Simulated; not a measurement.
# Ba-137 nuclear quadrupole resonance in Ba₃V₂O₈

Cell: an entry of the Crystallography Open Database (COD), ions relaxed with PBE at fixed cell.

Space group R-3m:H (No. 166); a = 5.7907, c = 21.3210 Å, γ = 120.00°.

```
site  Wyckoff  site symmetry       x       y       z
 Ba1       3a            -3m  0.0000  0.0000  0.0000
 Ba2       6c             3m  0.0000  0.0000  0.2053
   V       6c             3m  0.0000  0.0000  0.4071
  O6       6c             3m  0.0000  0.0000  0.3270
  O8      18h             .m  0.1619  0.8381  0.5657
```

One atom of each set is listed; the run and its k-mesh use a cell of 13 atoms with edges of 7.85, 7.85, 7.85 Å.

All values are calculated (DFT, PBE, plane waves and PAW, scalar-relativistic, 420 eV cutoff, Γ-centred 4×4×4 k-points, Fermi–Dirac smearing 0.02 eV), not measured.

Ba-137: I = 3/2, Q = 236.0 mb (year-2017 value). Static lattice, zero field.

Sites with a gradient: Ba1 (1 atom; 6 O at 2.76 Å); Ba2 (2 atoms; 10 O at 2.60–2.95 Å).

(1) The simulated spectrum has lines at 29.6, 57.3 MHz. Sort them into the sets that belong together, and say which site each set most likely comes from.

Results:

(1) For I = 3/2 there is one line, ν = (|C_Q|/2)(1 + η²/3)^½. Ba1: 57.3 MHz (|C_Q| = 115 MHz, η = 0.00). Ba2: 29.6 MHz (|C_Q| = 59.2 MHz, η = 0.00).

The sites follow from the calculation. An axis of threefold or higher order runs through Ba2 and Ba1, so V_zz lies along it and η is zero. Like point charges on the first shell alone (each adding as 1/d³) would give the same order.

Without spin–orbit coupling (the program notes it for Ba) the gradients can shift by some per cent, and by up to a factor of two, as the program warns.

A run of the calculation behind this (13 atoms in its input) needed 88 s of wall time on one thread of Intel Xeon Platinum 8488C (Sapphire Rapids). Launch command: `dft run input.yaml --threads 1 --pin off --max-ram 2560MiB --backend cpu --events-out ev --progress --plain --runs-dir out`. The host was shared, so the time is rough. The program was a development build.
